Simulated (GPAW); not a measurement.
SnS: single point with PBE

Crystal: SnS.

```xyz
2
Lattice="0.0000 2.9000 2.9000 2.9000 0.0000 2.9000 2.9000 2.9000 0.0000" Properties=species:S:1:pos:R:3 pbc="T T T"
Sn    2.9000    2.9000    2.9000
S     0.0000    0.0000    0.0000
```

Measurements of this composition are mostly on another form, of space group No. 62.

```
Program             : GPAW 26.7.0
Task                : single point
Functional          : PBE
Potentials or basis : GPAW PAW data sets (gpaw-data 1.2.1)
Cutoff              : 600 eV
Basis               : pw
k mesh              : 8 × 8 × 8
Occupations         : fermi-dirac, width 0.05 eV
Spin                : no spin polarisation
```

```yaml
Pressure: 1.1 GPa
Band_gap_on_the_k_mesh: 0.64 eV, indirect (least direct gap 0.65 eV)
```

Levels at points of the mesh, in eV from the valence-band top:
```tsv
k point	band 6	band 7	band 8	band 9	band 10	band 11	band 12	band 13	band 14	band 15
(0.00, 0.00, 0.00)	-14.03	-4.81	-2.61	-2.61	-2.61	4.81	4.81	4.81	5.93	5.93
(0.50, 0.50, 0.00)	-12.58	-5.87	-5.84	-3.99	-3.99	3.02	5.44	5.44	5.52	10.17
(0.50, 0.50, 0.50)	-12.92	-8.26	-2.39	-2.39	0.00	0.65	1.43	1.43	8.32	10.01
```

It took 22 s on 1 thread of Intel(R) Xeon(R) Platinum 8259CL CPU @ 2.50GHz (Skylake/Cascade Lake) (shared host), peak memory 0.16 GiB.

Caveat: spin-orbit coupling is left out, which moves the levels of the heavy elements. A k mesh can miss the band edges.
